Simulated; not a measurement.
**Telling polymorphs of GeBr₄ apart by 73Ge**

Level of theory: DFT, PBE, plane waves and PAW, scalar-relativistic, 420 eV cutoff. Q(73Ge) = -196.0 mb, I = 9/2. The cells come from the COD and the Materials Project (computed, not necessarily observed phases), with the atoms as given or relaxed (PBE, cell held). Forces reach 0.3 eV/Å in them. Spin–orbit coupling is left out.

(1) Rank the structures by their largest 73Ge |C_Q|, smallest first.
A.
GeBr4
```cif
data_GeBr4
_symmetry_space_group_name_H-M 'Pa-3'
_symmetry_Int_Tables_number 205
_cell_length_a 11.1723
_cell_length_b 11.1723
_cell_length_c 11.1723
_cell_angle_alpha 90.000
_cell_angle_beta 90.000
_cell_angle_gamma 90.000
loop_
_atom_site_label
_atom_site_type_symbol
_atom_site_symmetry_multiplicity
_atom_site_Wyckoff_symbol
_atom_site_fract_x
_atom_site_fract_y
_atom_site_fract_z
Ge Ge 8 c 0.1311 0.1311 0.1311
Br9 Br 8 c 0.2498 0.2498 0.2498
Br17 Br 24 d 0.0184 0.0062 0.2506
```
B.
GeBr4
Space group P2_1/c (No. 14); a = 10.4263, b = 6.8839, c = 10.6255 Å, β = 102.77°.

| site | Wyckoff | site symmetry | x | y | z |
| --- | --- | --- | --- | --- | --- |
| Ge | 4e | 1 | 0.2504 | 0.0715 | 0.1416 |
| Br5 | 4e | 1 | 0.4282 | 0.0671 | 0.3113 |
| Br7 | 4e | 1 | 0.6984 | 0.0867 | 0.0295 |
| Br9 | 4e | 1 | 0.8073 | 0.6148 | 0.9140 |
| Br11 | 4e | 1 | 0.0776 | 0.5818 | 0.6990 |

## Answers

(1) B (0.721 MHz), A (1.40 MHz).

Cost: of two timed runs behind this (inputs of 20 to 40 atoms), the shorter took 98 s of wall time and the longer 6.7 min, on one thread of Arm Neoverse V1 or Arm Neoverse V2. Launch command: `dft run input.yaml --threads 1 --pin off --max-ram 3072MiB --backend cpu --events-out ev --progress --plain --runs-dir out`. The hosts were shared, so the times are rough. The program was a development build.
